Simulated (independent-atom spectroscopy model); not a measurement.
**Electron backscattering and penetration of LiSn**

Material: LiSn, density 5.08 g/cm³ (from a cell in the Crystallography Open Database). Simulated by single-scattering Monte Carlo in a thick homogeneous target (6000 tracks per energy, so values carry statistical noise): Dirac partial-wave elastic cross sections of free atoms and continuous slowing down by the Joy-Luo formula, without straggling or secondary electrons. Tracks are followed down to 3 % of the beam energy or 100 eV, whichever is larger.

Input settings:

```yaml
task: "sem"
elements: ["Li", "Sn"]
counts: [1, 1]
density: 5.08   # g/cm^3
beam_energy: [5, 7, 20]   # keV
tilt: 0   # deg
```

Beam tilt 0° from the normal.

```tsv
beam (keV)	backscatter coefficient	mean exit energy / beam energy	depth holding 99 % of tracks (nm)	median deposition depth (nm)	radius holding 90 % of exits (nm)
5	0.37	0.72	220	64	110
7	0.38	0.73	370	110	180
20	0.39	0.73	1900	560	1000
```

Run: 1.1 s of CPU time on 1 thread of Intel(R) Xeon(R) Processor @ 2.60GHz (shared host), peak memory 0.87 GiB.
